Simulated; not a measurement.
A sound run on NiH (Fm-3m), total moment held at 0.5 μB (DFT, PBE, PAW with the program's default frozen-core files, scalar-relativistic):

```yaml
crystal:
  lattice:
    - [0.0, 1.8386712457, 1.8386712457]
    - [1.8386712457, 0.0, 1.8386712457]
    - [1.8386712457, 1.8386712457, 0.0]
  atoms:
    - { symbol: Ni, position: [0.0, 0.0, 0.0], spin: 0.5 }
    - { symbol: H, position: [0.5, 0.5, 0.5] }
magnetization:
  spin_polarized: true
  initial_magnetization: 0.5
  spin_locking: { lock_magnetization: hard }
kpoints:
  mp_grid: { grid: [13, 13, 13] }
scf:
  occupations: { method: fermi_dirac, width: 0.05 }
  lower_state_search: "off"
hamiltonian:
  xc: pbe
  pseudopotentials: { kind: paw }
output:
  forces: true
  stress: true
  eigenvalues: true
  write_density: true
  write_potential: true
  elf: true
  volumetric_format: npy
```

It converged in 8 iterations. Site moments (μB): Ni1 0.46, H2 0.01. Cell moment 0.50 μB. Pressure 10.47 GPa.

The input is then changed, output keys apart:

```diff
+basis:
+  ecutrho_ratio: 12
+  xc_grid: 3
```

Question: How does the run end?

Answer: Self-consistency was reached. Free energy -5855.5535 eV against -5855.5535 eV, cell moment 0.50 μB, pressure 10.47 GPa. The change did no harm here: the energy is that of the sound run to 1 meV per atom.
```
Warning: output.stress: scf.convergence.dr2_threshold = 1e-7 eV (the SCF's general default) is looser than the 2e-10 eV advised for a printed stress (1e-10 eV for each atom of the cell: 2). What an SCF threshold leaves in a stress goes as its square root, and in the free energy as the threshold itself, and one threshold admits the most on a small cell: of the crystals measured, under no hybrid fun …
Engine: dft
Pseudopotentials: kind: paw
Pseudopotential: Ni, paw, valence charge 18, recommended cutoff 420 eV (normal), Ni.paw
Pseudopotential: H, paw, valence charge 1, recommended cutoff 420 eV (normal), H.paw
Functional definition: PBE
  parameter kappa = 0.804
  parameter beta = 0.06672455060314922
  exchange = pbe_x(kappa = kappa, mu = beta*pi^2/3)
  correlation = pbe_c(beta = beta)
Crystal: 2 atoms, lattice volume = 12.432 Å³
Basis set: ecut = 420 eV, 259 PW (Γ), exchange–correlation on 96×96×96 points (27 copies of the dense FFT grid, shifted against one another)
Bands: 14, of which v1, the nominal top of the filled ones, is band 10 counted from 1 (9 counted from 0)
Symmetry: 48 space group operations
Space group: Fm-3m (ITA 225), of the structure as read, at distance tolerance 2.3e-5 Å
Magnetic group: BNS 225.116 (UNI 1618), of the structure as read, at distance tolerance 2.3e-5 Å
k-points: 84 of 2197
Non-local potential: Ni, projectors of the file, l = 0: 3, l = 1: 2, l = 2: 3, l = 3: 1
Non-local potential: H, projectors of the file, l = 0: 2, l = 1: 1
PAW form: soft (Blöchl's): semilocal exchange-correlation on the pseudo side does not see the compensation charge
PAW one-centre angular grid: Ni, 590 points (default); XC on 64 Gauss nodes
[...]
  E_paw        = -1634.287891  (= ΣΔE_a)
  E_vpaw       = -533.212798  (= ΣTr[D̂ρ^β])
  E_aug_tail   = 0.000015  (compensation charges beyond the density's cutoff)
  E_ewald      = -2994.217959
  E_smearing   = -0.012989  (= −TS)
  E_closure    = 0.000000  (closes the sum)
  Σ components = -5855.553464   (vs F -5855.553464, Δ=0.00e0)
--- Forces (eV/Å), atoms counted from 1 ---
  atom   1  Ni    -0.00000000     0.00000000    -0.00000000
  atom   2  H      0.00000000     0.00000000    -0.00000000
  max |Σ_I F_I| component: 3.62e-31 eV/Å
--- Stress (GPa, compression-positive) ---
       10.472623       0.000000       0.000000
        0.000000      10.472623      -0.000000
        0.000000      -0.000000      10.472623
  P = ⅓ Tr σ = 10.4726 GPa (104.726 kbar)
--- Band table (eV; the first three rows and the last of 168) ---
  k-point 0 ↑: bands = ["-86.0327", "-46.3692", "-46.3692", "-46.3692", "4.8300", "15.0486", "15.0486", "15.0486", "15.9043", "15.9043", "32.2520", "38.5883", "38.7073", "38.7073"]
  k-point 1 ↑: bands = ["-86.0316", "-46.3774", "-46.3704", "-46.3704", "5.0265", "14.9862", "15.0925", "15.0925", "15.8785", "15.8785", "31.2506", "37.2992", "38.5354", "38.5354"]
  k-point 2 ↑: bands = ["-86.0286", "-46.4003", "-46.3736", "-46.3736", "5.6068", "14.8044", "15.1760", "15.1760", "15.8509", "15.8509", "29.0149", "35.2666", "38.1918", "38.1918"]
  k-point 83 ↓: bands = ["-85.4140", "-45.8922", "-45.8802", "-45.8443", "10.5078", "14.5079", "14.7102", "16.1955", "17.3337", "20.3714", "22.7101", "23.5193", "25.8261", "39.9241"]
```

Cost: of two timed runs behind this (inputs of 2 atoms), the shorter took 6.7 s of wall time and the longer 9.6 s, on one thread of Intel Xeon Platinum 8259CL (Skylake/Cascade Lake). Launch command: `dft run input.yaml --threads 1 --pin off --max-ram 3072MiB --backend cpu --events-out ev --progress --plain --runs-dir out`. The hosts were shared, so the times are rough. The program was a development build.
